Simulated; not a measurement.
All numbers below come from DFT PBEsol, scalar-relativistic, plane waves, PAW.

Plane waves to 420 eV, a k mesh through Γ of 12×12×12 on the computed 2-atom cell and Gaussian smearing (0.10 eV); no spin polarisation.

Structure with the computed forces (eV/Å) in the last three columns:

```xyz
2
Lattice="2.0746 1.1030 3.9045 -2.0527 1.1548 3.8761 0.0558 -2.3737 3.9269" Properties=species:S:1:pos:R:3:forces:R:3 pbc="T T T" pressure_GPa=-4.53
Sb   -0.0035    0.0286    2.6933    0.0020   -0.1670   -0.4470
As    0.0812   -0.1445    9.0141   -0.0020    0.1670    0.4470
```

Stress tensor (GPa, compression positive):

```
-4.65  0.90 -0.37
 0.90 -3.38 -0.35
-0.37 -0.35 -5.55
```

The PBEsol single point behind this (2 atoms in its input) needed 54 s (wall time) on one thread (processor not recorded). The program was a development build.
